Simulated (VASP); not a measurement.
Input of a VASP 6.6.1 run:

File INCAR:

```
SYSTEM = TaP
PREC     = Accurate       ! precision mode
ENCUT    = 520            ! plane-wave cutoff, eV
EDIFF    = 1E-6           ! SCF threshold, eV
ISMEAR   = 0              ! smearing method
SIGMA    = 0.028000000000000004 ! smearing width, eV
LREAL    = .False.        ! projectors in reciprocal space
LASPH    = .True.         ! aspherical terms in the spheres
NELM     = 80             ! most SCF steps
ALGO     = Fast           ! electronic algorithm
ISIF     = 2              ! what is computed and relaxed
LWAVE    = .False.        ! write WAVECAR
LCHARG   = .False.        ! write CHGCAR
GGA      = PE             ! functional
NBANDS   = 24             ! bands
```

The input KPOINTS:

```
Automatic mesh
0
Gamma
  11 11 11
  0 0 0
```

The input POSCAR:

```
TaP
1.0
   -1.6624996000      1.6624996000      5.7006965200
    1.6624996000     -1.6624996000      5.7006965200
    1.6624996000      1.6624996000     -5.7006965200
Ta P
2 2
Direct
    0.7495844200      0.7495844200      0.0000000000
    0.4995844200      0.9995844200      0.5000000000
    0.1664175700      0.1664175700      0.0000000000
    0.9164175700      0.4164175700      0.5000000000
```

Potentials or basis: VASP PAW PBE potentials, release 64 (Ta_pv, P).

Launch:

```console
$ cat potpaw_PBE.64/Ta_pv/POTCAR potpaw_PBE.64/P/POTCAR > POTCAR
$ mpirun -np 1 vasp_std > vasp.out
```

Estimate the largest force.

0.013 eV/Å.

Predict the band gap on the k mesh.

none (metal or under the smearing width).

What does it give for the pressure?

1.8 GPa.

Stress tensor (GPa, compression positive):
```
2.07 0.00 0.00
0.00 2.07 0.00
0.00 0.00 1.34
```

Spin-orbit coupling is left out, which matters for the levels of Ta.

Cost: the PBE single point behind this (4 atoms in its input) took 29 min (wall time) on one MPI rank of AMD EPYC 7R43 (Zen 3). The host was shared, so the time is rough.
